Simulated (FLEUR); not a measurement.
# Te2Pd (Merenskyite) (P-3m1) in FLEUR: convergence with lmax

Aim: find how far lmax must go before the results for Te2Pd (Merenskyite) settle, at PBE. This setting moves, with any that are tied to it; all else stays.

Program: FLEUR MaX-R8.1 (later development tree). These are calculated values, not measurements. Logs are shortened: lines on timing, memory, paths and dates and some standing lists are left out, and cuts for length are marked.

## (1) Starting point

The structure is trigonal, space group P-3m1 (No. 164). The conventional cell has a = 4.037 Å, b = 4.037 Å, c = 5.126 Å, α = 90.00°, β = 90.00°, γ = 120.00°. Te (site symmetry 3m) has 3 Pd at 2.66 Å as nearest neighbours. Pd (site symmetry -3m) is surrounded by 6 Te at 2.66 Å.

## (2) With lmax 4

The input, inp.xml:

```xml
<?xml version="1.0" encoding="UTF-8" standalone="no"?>
<fleurInput fleurInputVersion="0.39">
   <comment>
      Te2Pd                                                                                               
   </comment>
   <calculationSetup>
      <cutoffs Kmax="4.5" Gmax="13.9" GmaxXC="13.9" numbands="0"/>
      <scfLoop itmax="60" minDistance="0.00001" maxIterBroyd="15" imix="Anderson" alpha="0.05" precondParam="0.0" spinf="2.0" sdNocoIR="T"/>
      <coreElectrons ctail="T" frcor="F" kcrel="0" coretail_lmax="0"/>
      <xcFunctional name="pbe" relativisticCorrections="F"/>
      <magnetism jspins="1"/>
      <soc l_soc="F" theta="0.0" phi="0.0" spav="F"/>
      <expertModes spex="0" secvar="F"/>
      <geometryOptimization l_f="T" forcealpha="1.0" forcemix="BFGS" epsdisp="0.0005" epsforce="0.0002"/>
      <ldaU l_linMix="F" mixParam="0.05" spinf="1.0"/>
   </calculationSetup>
   <cell>
      <bzIntegration valenceElectrons="62.0" mode="hist" fermiSmearingEnergy="0.00183747">
         <kPointListSelection listName="default-1"/>
         <!-- k-points included here -->
         <xi:include xmlns:xi="http://www.w3.org/2001/XInclude" href="kpts.xml"> </xi:include>
      </bzIntegration>
      <!-- symmetry operations included here -->
      <xi:include xmlns:xi="http://www.w3.org/2001/XInclude" href="sym.xml"> </xi:include>
      <bulkLattice scale="1.0">
         <bravaisMatrix>
            <row-1>    7.6278795019479002     0.0000000000000000     0.0000000000000000</row-1>
            <row-2>   -3.8139397509739501     6.6059374257390404     0.0000000000000000</row-2>
            <row-3>    0.0000000000000000     0.0000000000000000     9.6871140599245198</row-3>
         </bravaisMatrix>
      </bulkLattice>
   </cell>
[... 19 lines left out ...]
         <mtSphere radius="2.43" gridPoints="811" logIncrement="0.016"/>
         <atomicCutoffs lmax="4" lnonsphr="3"/>
         <electronConfig flipSpins="F">
            <coreConfig>(1s1/2) (2s1/2) (2p1/2) (2p3/2) (3s1/2) (3p1/2) (3p3/2) (3d3/2) (3d5/2)</coreConfig>
            <valenceConfig>(4s1/2) (4p1/2) (4p3/2) (5s1/2) (4d3/2) (4d5/2)</valenceConfig>
            <stateOccupation state="(5s1/2)" spinUp="0.500000" spinDown="0.500000"/>
            <stateOccupation state="(4d3/2)" spinUp="1.800000" spinDown="1.800000"/>
            <stateOccupation state="(4d5/2)" spinUp="2.700000" spinDown="2.700000"/>
         </electronConfig>
         <energyParameters s="5" p="5" d="4" f="4"/>
         <lo type="SCLO" l="0" n="4" eDeriv="0"/>
         <lo type="SCLO" l="1" n="4" eDeriv="0"/>
         <lo type="SCLO" l="1" n="4" eDeriv="1"/>
         <lo type="SCLO" l="2" n="4" eDeriv="2"/>
         <lo type="SCLO" l="3" n="4" eDeriv="2"/>
      </species>
   </atomSpecies>
   <atomGroups>
      <atomGroup species="Tellurium (Te)">
         <relPos label="                   1">-1.000/3.000 1.000/3.000 -1.000/4.000</relPos>
         <relPos label="                   2">1.000/3.000 -1.000/3.000 1.000/4.000</relPos>
         <force calculate="T" relaxXYZ="TTT"/>
      </atomGroup>
      <atomGroup species="Palladium (Pd)">
         <relPos label="                   3">.0000000000 .0000000000 .0000000000</relPos>
         <force calculate="T" relaxXYZ="TTT"/>
      </atomGroup>
   </atomGroups>
   <output dos="F" band="F" slice="F">
      <checks vchk="F" cdinf="F"/>
      <bandDOS minEnergy="-.5*Htr" maxEnergy="0.5*Htr" sigma="0.015" storeEVData="T"/>
      <vacuumDOS vacdos="F" integ="F" star="F" nstars="0" locx1="0.0" locy1="0.0" locx2="0.0" locy2="0.0" nstm="0" tworkf="0.0"/>
      <unfoldingBand unfoldBand="F" supercellX="1" supercellY="1" supercellZ="1"/>
      <plotting iplot="0" polar="F">
         <plot TwoD="T" vec1="  1.0  0.0  0.0" vec2="  0.0  1.0  0.0" vec3="  0.0  0.0  1.0" zero="  0.0  0.0  0.0" file="plot"/>
      </plotting>
      <chargeDensitySlicing numkpt="0" minEigenval="0.0" maxEigenval="0.0" nnne="0" pallst="F"/>
      <specialOutput eonly="F"/>
      <moessbauerParams electricFieldGradient="T" isomerShift="T" coreHyperfine="T" valenceHyperfine="T"/>
      <magneticCircularDichroism mcd="F" energyLo="-10.0" energyUp="0.0"/>
   </output>
  <!-- We include the file relax.xml here to enable relaxations (see documentation) -->
  <xi:include xmlns:xi="http://www.w3.org/2001/XInclude" href="relax.xml"> <xi:fallback/> </xi:include>
</fleurInput>
```

The input, crystal.txt:

```
Te2Pd
&input cartesian=F /
4.0365000000  0.0000000000  0.0000000000
-2.0182500000  3.4957115424  0.0000000000
0.0000000000  0.0000000000  5.1262000000
1.8897261246
1.0 1.0 1.0

3
52 0.6666666667  0.3333333333  0.7500000000
52 0.3333333333  0.6666666667  0.2500000000
46 0.0000000000  0.0000000000  0.0000000000

&kpt div1=6 div2=6 div3=4 gamma=T /
```

Potentials or basis: all-electron, FLAPW.

Command:

```
> inpgen -f crystal.txt -profile fastHighL
> # inp.xml edited to the form shown
> fleur_MPI
```

Standard output:

```text
Welcome to FLEUR        (www.flapw.de)
      MaX-Release 8.1          (www.max-centre.eu)

 ========== k-point set info ==========
 Selected k-point list: default-1
 k-point list type: mesh
 6 x 6 x 4
 Number of k points: 24

 ------------Calculation Setup---------------------------
 Number of MPI-tasks      :            1
 Number of PE/node        :            1
 Number of OMP-threads    :            1
 Most efficient MPI parallelization for:
           1           2           3           4           6           8          12          24
 Additional eigenvalue parallelization possible
 Number of basis functions:          896
 Approximate size of matrices (H+S) per k-point:         0.012 GB
 --------------------------------------------------------
 Iteration:     1   Distance:       9.53908016 me/bohr^3
 Iteration:     2   Distance:       8.43729718 me/bohr^3
 Iteration:     3   Distance:       4.73728394 me/bohr^3
 Iteration:     4   Distance:       2.49969842 me/bohr^3
 Iteration:     5   Distance:       2.54750878 me/bohr^3
 Iteration:     6   Distance:       0.51217078 me/bohr^3
 Iteration:     7   Distance:       0.64525887 me/bohr^3
 Iteration:     8   Distance:       0.08650110 me/bohr^3
 Iteration:     9   Distance:       0.03451632 me/bohr^3
 Iteration:    10   Distance:       0.02204054 me/bohr^3
 Iteration:    11   Distance:       0.00596903 me/bohr^3
 Iteration:    12   Distance:       0.00743667 me/bohr^3
 Iteration:    13   Distance:       0.00047035 me/bohr^3
 Iteration:    14   Distance:       0.00015954 me/bohr^3
 Iteration:    15   Distance:       0.00004518 me/bohr^3
 Iteration:    16   Distance:       0.00004220 me/bohr^3
 Iteration:    17   Distance:       0.00002085 me/bohr^3
 Iteration:    18   Distance:       0.00000821 me/bohr^3
 Reset of history

 ********************************************************************
 Run finished successfully
 Stop message:
   Structural relaxation: new displacements generated
 ********************************************************************
```

It took 5.2 min on 1 thread of AMD EPYC (Zen 3), shared host; peak memory 0.08 GiB.

Results:

- Free energy: -507242.0568 eV
- Largest force: 0.136 eV/Å
- Band gap on the k mesh: none (metal or under the smearing width)
- Valence electrons inside the program's atomic spheres: Te 18.59; Pd 16.79 (radii Te 2.18, Pd 2.43 bohr)

## (3) With lmax 5

Changes to inp.xml since step 2:

```diff
@@ -35,3 +35,3 @@
          <mtSphere radius="2.18" gridPoints="731" logIncrement="0.018"/>
-         <atomicCutoffs lmax="4" lnonsphr="3"/>
+         <atomicCutoffs lmax="5" lnonsphr="3"/>
          <electronConfig flipSpins="F">
@@ -52,3 +52,3 @@
          <mtSphere radius="2.43" gridPoints="811" logIncrement="0.016"/>
-         <atomicCutoffs lmax="4" lnonsphr="3"/>
+         <atomicCutoffs lmax="5" lnonsphr="3"/>
          <electronConfig flipSpins="F">
```

crystal.txt is that of step 2.

Potentials or basis: all-electron, FLAPW.

Command:

```
> inpgen -f crystal.txt -profile fastHighL
> # inp.xml edited to the form shown
> fleur_MPI
```

Run time: 4.6 min. Hardware: 1 thread of AMD EPYC (Zen 3), shared host; peak memory 0.08 GiB.

Results:

| Property | Result |
| --- | --- |
| Free energy | -507240.9310 eV |
| Largest force | 1.008 eV/Å |
| Band gap on the k mesh | none (metal or under the smearing width) |
| Valence electrons inside the program's atomic spheres | Te 18.58; Pd 16.80 (radii Te 2.18, Pd 2.43 bohr) |

## (4) With lmax 6

Changes to inp.xml since step 3:

```diff
@@ -35,3 +35,3 @@
          <mtSphere radius="2.18" gridPoints="731" logIncrement="0.018"/>
-         <atomicCutoffs lmax="5" lnonsphr="3"/>
+         <atomicCutoffs lmax="6" lnonsphr="4"/>
          <electronConfig flipSpins="F">
@@ -52,3 +52,3 @@
          <mtSphere radius="2.43" gridPoints="811" logIncrement="0.016"/>
-         <atomicCutoffs lmax="5" lnonsphr="3"/>
+         <atomicCutoffs lmax="6" lnonsphr="4"/>
          <electronConfig flipSpins="F">
```

crystal.txt is that of step 3.

Command:

```
> inpgen -f crystal.txt -profile fastHighL
> # inp.xml edited to the form shown
> fleur_MPI
```

Run time: 5.5 min. Hardware: 1 thread of AMD EPYC (Zen 3), shared host; peak memory 0.08 GiB.

What came out:

```
Free energy                                           : -507240.9472 eV
Largest force                                         : 0.988 eV/Å
Band gap on the k mesh                                : none (metal or under the smearing width)
Valence electrons inside the program's atomic spheres : Te 18.58; Pd 16.81 (radii Te 2.18, Pd 2.43 bohr)
```

## (5) With lmax 7

Changes to inp.xml since step 4:

```diff
@@ -35,3 +35,3 @@
          <mtSphere radius="2.18" gridPoints="731" logIncrement="0.018"/>
-         <atomicCutoffs lmax="6" lnonsphr="4"/>
+         <atomicCutoffs lmax="7" lnonsphr="5"/>
          <electronConfig flipSpins="F">
@@ -52,3 +52,3 @@
          <mtSphere radius="2.43" gridPoints="811" logIncrement="0.016"/>
-         <atomicCutoffs lmax="6" lnonsphr="4"/>
+         <atomicCutoffs lmax="7" lnonsphr="5"/>
          <electronConfig flipSpins="F">
```

crystal.txt is that of step 4.

Command:

```
> inpgen -f crystal.txt -profile fastHighL
> # inp.xml edited to the form shown
> fleur_MPI
```

Run time: 5.7 min. Hardware: 1 thread of AMD EPYC (Zen 3), shared host; peak memory 0.09 GiB.

What came out:

| Quantity | Value |
| --- | --- |
| Free energy | -507240.9666 eV |
| Largest force | 0.970 eV/Å |
| Band gap on the k mesh | none (metal or under the smearing width) |
| Valence electrons inside the program's atomic spheres | Te 18.58; Pd 16.81 (radii Te 2.18, Pd 2.43 bohr) |

## (6) With lmax 8

Changes to inp.xml since step 5:

```diff
@@ -35,3 +35,3 @@
          <mtSphere radius="2.18" gridPoints="731" logIncrement="0.018"/>
-         <atomicCutoffs lmax="7" lnonsphr="5"/>
+         <atomicCutoffs lmax="8" lnonsphr="6"/>
          <electronConfig flipSpins="F">
@@ -52,3 +52,3 @@
          <mtSphere radius="2.43" gridPoints="811" logIncrement="0.016"/>
-         <atomicCutoffs lmax="7" lnonsphr="5"/>
+         <atomicCutoffs lmax="8" lnonsphr="6"/>
          <electronConfig flipSpins="F">
```

crystal.txt is that of step 5.

Potentials or basis: all-electron, FLAPW.

Command:

```
> inpgen -f crystal.txt -profile fastHighL
> # inp.xml edited to the form shown
> fleur_MPI
```

It took 6.4 min on 1 thread of AMD EPYC (Zen 3), shared host; peak memory 0.09 GiB.

Results:

```yaml
Free_energy: -507240.9811 eV
Largest_force: 0.958 eV/Å
Band_gap_on_the_k_mesh: none (metal or under the smearing width)
Valence_electrons_inside_the_program's_atomic_spheres: Te 18.58; Pd 16.81 (radii Te 2.18, Pd 2.43 bohr)
```

## (7) With lmax 10

Changes to inp.xml since step 6:

```diff
@@ -35,3 +35,3 @@
          <mtSphere radius="2.18" gridPoints="731" logIncrement="0.018"/>
-         <atomicCutoffs lmax="8" lnonsphr="6"/>
+         <atomicCutoffs lmax="10" lnonsphr="8"/>
          <electronConfig flipSpins="F">
@@ -52,3 +52,3 @@
          <mtSphere radius="2.43" gridPoints="811" logIncrement="0.016"/>
-         <atomicCutoffs lmax="8" lnonsphr="6"/>
+         <atomicCutoffs lmax="10" lnonsphr="8"/>
          <electronConfig flipSpins="F">
```

crystal.txt is that of step 6.

Command:

```
> inpgen -f crystal.txt -profile fastHighL
> # inp.xml edited to the form shown
> fleur_MPI
```

Run time: 8.4 min. Hardware: 1 thread of AMD EPYC (Zen 3), shared host; peak memory 0.09 GiB.

What came out:

```yaml
Free_energy: -507240.9840 eV
Largest_force: 0.954 eV/Å
Band_gap_on_the_k_mesh: none (metal or under the smearing width)
Valence_electrons_inside_the_program's_atomic_spheres: Te 18.58; Pd 16.81 (radii Te 2.18, Pd 2.43 bohr)
```

## (8) With lmax 12

Changes to inp.xml since step 7:

```diff
@@ -35,3 +35,3 @@
          <mtSphere radius="2.18" gridPoints="731" logIncrement="0.018"/>
-         <atomicCutoffs lmax="10" lnonsphr="8"/>
+         <atomicCutoffs lmax="12" lnonsphr="8"/>
          <electronConfig flipSpins="F">
@@ -52,3 +52,3 @@
          <mtSphere radius="2.43" gridPoints="811" logIncrement="0.016"/>
-         <atomicCutoffs lmax="10" lnonsphr="8"/>
+         <atomicCutoffs lmax="12" lnonsphr="8"/>
          <electronConfig flipSpins="F">
```

crystal.txt is that of step 7.

Command:

```
> inpgen -f crystal.txt -profile fastHighL
> # inp.xml edited to the form shown
> fleur_MPI
```

Wall time 9.4 min (1 thread of AMD EPYC (Zen 3), shared host); peak memory 0.1 GiB.

Results:

```
Free energy                                           : -507240.9839 eV
Largest force                                         : 0.954 eV/Å
Band gap on the k mesh                                : none (metal or under the smearing width)
Valence electrons inside the program's atomic spheres : Te 18.58; Pd 16.81 (radii Te 2.18, Pd 2.43 bohr)
```

## (9) Summary

| lmax | energy less the tightest run, at zero smearing (meV/atom) | largest force (eV/Å) | SCF cycles | CPU time (s) | peak memory (GiB) |
| --- | --- | --- | --- | --- | --- |
| 4 | -357.77 | 0.136 | 19 | 240 | 0.08 |
| 5 | 17.64 | 1.008 | 19 | 240 | 0.08 |
| 6 | 12.25 | 0.988 | 19 | 260 | 0.08 |
| 7 | 5.79 | 0.970 | 19 | 280 | 0.09 |
| 8 | 0.95 | 0.958 | 20 | 320 | 0.09 |
| 10 | -0.03 | 0.954 | 20 | 400 | 0.09 |
| 12 | 0.00 | 0.954 | 20 | 480 | 0.1 |

Against the tightest run, the energy stays within 1 meV/atom from 8 on; the largest force stays within 0.005 eV/Å from 8 on. The tightest run that finished is the yardstick and may itself not be fully converged.

Caveats: the cell's inner coordinates are idealised or old, which leaves forces on the atoms.
